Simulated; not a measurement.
## SnS₂: generalised stacking fault

Computed with an electronic-structure code, DFT PBE+D3(BJ), scalar-relativistic, plane waves, PAW. The runs took a 420 eV cutoff, a Γ-centred 8×8×3 mesh and Gaussian smearing (0.05 eV). No spin polarisation. Energies are free energies at this smearing, counted from the undisturbed cell; pressure is positive in compression.

Zero of the scan (relaxed at this level; this form isn't the usual structure):

```
Sn S
1.0
    -3.66851    0.00000    0.00000
    -1.83425   -3.17702    0.00000
     0.00000    0.00000   11.65268
Sn S
2 4
Direct
  0.33333 0.33333 0.25013
  0.66667 0.66667 0.75013
  0.66667 0.66667 0.37693
  0.33333 0.33333 0.87693
  0.00000 0.00000 0.62309
  0.00000 0.00000 0.12309
```

The cut lies on the cell's a–b face, a (0 0 1) plane (indices in the standard cell, whose axes needn't be the Cartesian ones shown) of area 11.65 Å², between layers 2.87 Å apart. Vector c is tilted by f times 1·a + 0·b (length 3.669 Å) with the atoms' Cartesian places fixed: one unrelaxed fault a cell.

```csv
f,γ (mJ/m²),"shear traction, the slope of γ along the slip (GPa)",gap on the mesh (eV)
0.0000,0,0.0,1.09
0.1000,14,0.7,1.02
0.2000,53,1.3,0.94
0.3000,105,?,?
0.4000,152,1.0,0.91
0.5000,171,0.0,0.93
```

By symmetry 0.6000 repeats 0.4000, 0.8000 repeats 0.2000, 0.7000 repeats 0.3000, 0.9000 repeats 0.1000 in energy; the slope of the energy along the path changes sign there.

Give the withheld values.

shear traction, the slope of γ along the slip (GPa) at f = 0.3000: 1.5; gap on the mesh (eV) at f = 0.3000: 0.90.

Cost: 6 runs of about 2.6 core-minutes in all, on Intel Xeon Platinum 8488C (Sapphire Rapids) (shared hosts).